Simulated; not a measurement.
A 4-atom cell of AgBiSe2 started from a crystallographic database, relaxed with r2SCAN, was run in a plane-wave code under altered settings. All numbers are computed, without spin polarisation but where a row says otherwise.

```
Ag Bi Se
1.0
     2.08685    1.20484    6.59240
    -2.08685    1.20484    6.59240
     0.00000   -2.40968    6.59240
Ag Bi Se
1 1 2
Cartesian
  0.0000 0.0000 0.0000
  0.0000 0.0000 9.8886
  0.0000 0.0000 14.7575
  0.0000 0.0000 5.0197
```

The base run's other keys:
```yaml
kpoints:
  mp_grid: { grid: [4, 4, 4] }
hamiltonian:
  xc: hse06
scf:
  occupations: { method: fixed }
  n_extra_bands: 5
```

It takes 20 iterations with 1919 plane waves at 420 eV and 13 k points, and leaves a mean stress of -0.22 GPa. The gap over this mesh is 0.793 eV.

Outcomes, with energy and stress as changes against the base:
```tsv
setting	outcome	ΔF (meV/atom)	Δ mean stress (GPa)	gap on the mesh (eV)	iterations
PBE hybrid, exx coeff 0.4, unscreened	converged	–	-0.8	2.160	24
PBE hybrid, exx coeff 0.2, omega 0.3 1/Å	converged	–	+0.4	0.575	17
basis.ecutwfc: 40	not converged	–	–	–	51
kpoints.mp_grid.grid: [3, 3, 3]	converged	-28	-0.5	1.524	20
```
A dash marks a value that wasn't obtained or can't be compared. Stress is positive in compression.

- PBE hybrid, exx coeff 0.4, unscreened. That is 40 % exact exchange, at all ranges, against HSE06's 25 % screened at 0.208 1/Å. The mean stress moves by -0.8 GPa and the gap on the mesh by +1.367 eV (to 2.160). Totals of different functionals aren't comparable.
- PBE hybrid, exx coeff 0.2, omega 0.3 1/Å. That is 20 % exact exchange, screened with ω = 0.3 1/Å, against HSE06's 25 % screened at 0.208 1/Å. The mean stress moves by +0.4 GPa and the gap on the mesh by -0.218 eV (to 0.575). Totals of different functionals aren't comparable.
- basis.ecutwfc: 40. The run did not converge. It stopped after 51 iterations; the base needs 20. Nothing that it printed is a property of the solid. Error: did not converge after 51 iterations: delta_e = 1.60e-1 (threshold 1.00e-4), under the density mixer `msr1`, which `scf.mixing.algorithm: auto` chose by the deck's other keys (type `scf.mixing.algorithm: msr1` to keep it); this SCF is the semilocal warm-up of a hybrid solve, ahead of its exchange loop […]
- kpoints.mp_grid.grid: [3, 3, 3]. The free energy moves by -28 meV an atom, the mean stress by -0.5 GPa and the gap on the mesh by +0.731 eV (to 1.524). The gap changes mostly because other points are sampled; a mesh that misses a band edge overestimates it. The mesh is too coarse.

Spin-orbit coupling is left out; in compounds of Pb, Bi, Tl or Hg it can lower a gap by up to about 1 eV, split its edges or invert the bands.

The stress of a hybrid is loosely converged in these runs.

The meshes of the hybrids are coarse, so their gaps aren't converged to the digits shown.

Run times: 5 timed runs behind this (inputs of 4 atoms; 1 unconverged or failed) lasted 2.2 to 30 s of wall time each (median 27 s), on 4 threads (processor not recorded). Of these: HSE06 single point, 30 s. Launch command: `dft run input.yaml --threads 4 --pin off --max-ram 3686MiB --backend cpu --events-out ev --progress --plain --runs-dir out`. The program was a development build.
